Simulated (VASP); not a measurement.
Runs of VASP 6.6.1 on ZnCdSe2. It takes space group P-4m2 (No. 115, tetragonal). Conventional cell: a = 4.150 Å, b = 4.150 Å, c = 5.962 Å, α = 90.00°, β = 90.00°, γ = 90.00°. Cd (site symmetry -4m2) has 4 Se at 2.64 Å as nearest neighbours. Se (site symmetry 2mm) has 2 Zn at 2.47 Å and 2 Cd at 2.64 Å as nearest neighbours. Zn (site symmetry -4m2) is surrounded by 4 Se at 2.47 Å. The cell comes from a database or a generator and needn't be the stable form of this composition.

```csv
share of exact exchange,gap on the mesh (eV),pressure (GPa),largest force (eV/Å)
0.2,1.60,1.0,(b)
0.5,2.96,-0.3,0.13
0.1,1.18,(a),0.04
0.4,2.50,0.1,(c)
0.3,2.04,0.5,0.09
0.25,1.82,0.7,0.08
0.05,0.98,1.7,0.02
0.15,1.39,(d),0.05
```

Alike in all rows: task single point; level HSE(alpha, omega); potentials or basis VASP PAW PBE potentials, release 64 (Cd, Se, Zn); no spin polarisation; cell as given; k mesh 4 × 4 × 3; cutoff (eV) 520; smearing fermi-dirac 0.05 eV.

Fill in the values left out.

(a) 1.5; (b) 0.06; (c) 0.11; (d) 1.2.

Caveats: the PAW data sets were made with another functional, which shifts forces and pressure a little.

A k mesh can miss the band edges, and the runs leave out spin-orbit coupling on Cd, Se.

Timing: 8 timed runs behind this (HSE(alpha single point; inputs of 4 atoms) needed 7.7 to 12 min of wall time each (median 11 min), on one MPI rank of Intel Xeon 6975P-C (Granite Rapids). Launch command: `mpirun -np 1 vasp_std > vasp.out`. The hosts were shared, so the times are rough.
